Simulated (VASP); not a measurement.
Runs of VASP 6.6.1 on MnO. The structure is cubic, space group Fm-3m (No. 225). Conventional cell: a = 4.444 Å, b = 4.444 Å, c = 4.444 Å, α = 90.00°, β = 90.00°, γ = 90.00°. Mn (site symmetry m-3m) has 6 O at 2.22 Å as nearest neighbours. O (site symmetry m-3m) is surrounded by 6 Mn at 2.22 Å. 

```csv
spin,U,further INCAR settings,gap on the mesh (eV),pressure (GPa),moment (μB)
off,Mn d U = 5 eV,ALGO = Fast; EDIFF = 1e-06; NBANDS = 16,none,-39.1,-
"collinear, ferromagnetic start",Mn d U = 7 eV,ALGO = Fast; EDIFF = 1e-06,(a),-3.2,5.00
"collinear, random start",Mn d U = 5 eV,ALGO = Fast; EDIFF = 1e-06,0.52,-4.3,5.00
"collinear, zero start",Mn d U = 7 eV,ALGO = Fast; EDIFF = 1e-06; NBANDS = 20,none,-35.2,0.00
```

Alike in all rows: task single point; level LDA+U; potentials or basis VASP PAW LDA potentials, release 64 (Mn_pv, O); cell as given; k mesh 7 × 7 × 7; cutoff (eV) 520; smearing gaussian 0.05 eV.

Problem. Estimate the missing entries.

Solution. (a) 0.89.

Caveats: the pressure on the cell as given is tens of GPa (some runs); an odd mesh through Γ misses points on the zone boundary, where band edges often lie (some runs); a cell with one magnetic atom can't hold antiferromagnetic order, which such compounds often take (some runs); an odd number of electrons without spin polarisation forces a metal (some runs); a magnetic or distorted state may lie lower (some runs); U without spin polarisation on a metal has little footing (some runs).

A gap of «none» marks a metal or a gap under the smearing width.

Run times: 4 timed runs behind this (LDA+U single point; inputs of 2 atoms) needed 5.1 to 12 s of wall time each, on one MPI rank of Intel Xeon Platinum 8559C (Emerald Rapids). Launch command: `mpirun -np 1 vasp_std > vasp.out`. The hosts were shared with other jobs.
